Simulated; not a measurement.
## Choice of functional: Ac

```yaml
crystal:
  lattice:
    - [0.00000, 2.65550, 2.65550]
    - [2.65550, 0.00000, 2.65550]
    - [2.65550, 2.65550, 0.00000]
  atoms:
    - { symbol: Ac, position: [0.00000, 0.00000, 0.00000] }
```

The geometry is COD entry 9008458, unchecked; take it as a test cell.

Spin–orbit coupling is left out, though it moves levels of the heavy atoms by tenths of an eV or more.

One fixed cell is solved with several functionals by LAPW (all electrons), scalar-relativistically. A positive pressure means that the functional wants a larger cell.

Numerical set-up: a Γ-centred 11×11×11 k mesh, Fermi–Dirac smearing of 0.05 eV, basis error target 1 meV/atom, no spin polarisation.

One of the runs gave P (GPa) = 6.59, lowest level at Γ above −25 eV, from the valence-band top or, without a gap, the Fermi level (eV) = -14.71. Which setting was it?
A. LDA
B. PBE
C. PBEsol
D. r²SCAN

D. The full set:
| setting | P (GPa) | lowest level at Γ above −25 eV, from the valence-band top or, without a gap, the Fermi level (eV) |
| --- | --- | --- |
| PBE | 6.42 | -14.10 |
| LDA | 2.86 | -14.14 |
| PBEsol | 3.98 | -14.07 |
| r²SCAN | 6.59 | -14.71 |

Time and hardware: 4 timed runs behind this took 5 to 7.9 s of wall time each, on one thread (processor not recorded). The program was a development build.
